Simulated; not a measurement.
# HfS₃ (P2_1/m), a vibration from a frozen displacement

Level of theory: DFT PBEsol, scalar-relativistic, plane waves, PAW. Settings: plane waves to 420 eV, k-mesh 6×8×4 (Γ-centred), Gaussian smearing 0.05 eV. Spin–orbit coupling is left out, which matters for the heavy elements here. No spin polarisation. Energies are free energies at this smearing, counted from the undisturbed cell; pressure is positive in compression.

Zero of the scan (relaxed at this level; it needn't be the usual structure):

```xyz
8
Lattice="5.0389 0.0000 0.0178 0.0000 3.5680 0.0000 -1.1521 0.0000 9.0059" Properties=species:S:1:pos:R:3 pbc="T T T"
Hf    0.6785    2.6760    5.8826
Hf    3.2083    0.8920    3.1411
S     4.2594    2.6760    1.6058
S    -0.3726    0.8920    7.4179
S     0.6854    0.8920    4.0269
S     3.2014    2.6760    4.9968
S     1.7189    0.8920    7.4280
S     2.1679    2.6760    1.5957
```

The cell holds layers and no dispersion correction was added, so their binding is poorly described.

Every Hf atom is moved by x along the Cartesian unit vector (0.000, 1.000, 0.000); the cell and all other atoms stay fixed. The cell's volume is 161.99 Å³; the moved atoms weigh 356.980 u together and the others 192.360 u. Some rows repeat others by symmetry and weren't run.

```
  x (Å)  ΔE (meV/cell) total force on the moved atoms along the move (eV/Å) pressure (GPa)
-0.5000        3021.58                                               13.0942         11.0059
-0.4375        2264.85                                               11.1366          8.4254
-0.3750        1627.63                                                9.2682          6.1740
-0.3125        1104.63                                                7.4816          4.2649
-0.2500         690.64                                                5.7814          2.7089
-0.1875         379.86                                                4.1816          1.5102
-0.1250         165.59                                                2.6942          0.6658
 0.0000           0.00                                                0.0000          0.0019
 0.1250         165.59                                               -2.6942          0.6658
 0.1875         379.86                                               -4.1816          1.5102
 0.2500         690.64                                               -5.7814          2.7089
 0.3125        1104.63                                               -7.4816          4.2649
 0.3750        1627.63                                               -9.2682          6.1740
 0.4375        2264.85                                              -11.1366          8.4254
 0.5000        3021.58                                              -13.0942         11.0059
```

Q: What frequency belongs to this motion?

A: The force constant is k = −dF/dx = 21.554 eV/Å², from the parabola through x = -0.1250, 0 and 0.1250. In every cell the moved atoms swing against the rest, so the mass is μ = m₁m₂/(m₁ + m₂) = 125.002 u, and ν̃ = 521.5 cm⁻¹ × √(|k|/μ) = 217 cm⁻¹. The pattern needn't be a normal mode: ν̃² is then a weighted mean of the squared nonzero frequencies at the zone centre of this cell, taken without macroscopic field, so it lies between the lowest and the highest of them.

Q: How far does the harmonic law reach?

A: At x = -0.500 Å, kx²/2 = 2694.20 meV against the computed 3021.58 meV (+12.2 %): the well stiffens in this direction at large amplitude.

Q: The pressure changes with x². What does that say about the frequency under compression?

A: With E = k(V)x²/2, k ∝ V^(−2γ) and x scaling with the cell as V^(1/3), P − P0 = −∂E/∂V = (2γ − 2/3) ΔE/V. At x = 0.1875 Å, V(P − P0) = 161.99 × 1.50824 / 160.2 eV = 1524.92 meV and ΔE = 379.86 meV, so γ = 1/3 + V(P − P0)/(2ΔE) = 2.34. This is the Grüneisen parameter of the motion under uniform scaling of the cell: shrinking the cell evenly by 1 % in volume raises the frequency by about 2.34 %.

Cost: 8 runs of about 8.6 core-minutes in all, on Arm Neoverse V1 (shared hosts).

Moving both Hf atoms along the chain axis gives a stiff single well, with no sign of an off-centre instability along this coordinate. Each Hf is pushed towards the sulfur atoms on one side along the chain and away from those on the other, so Hf–S bonds are compressed and stretched together. Short-range repulsion on the compressed side grows faster than the attraction lost on the other, which accounts for the hardening at large amplitude and probably for much of the volume dependence.

The S–S pairs move rigidly, so 217 cm⁻¹ reflects the Hf–S framework and not the disulfide stretch. Because the Hf and S sublattices move against each other, the pattern is odd under inversion: it belongs with infrared-active modes polarised along the chains, not with Raman lines. The Grüneisen parameter of 2.34 shouldn't be carried over directly to hydrostatic experiments, where the soft gaps between layers would take up much of the compression and the Hf–S bonds would shorten less than under uniform scaling.
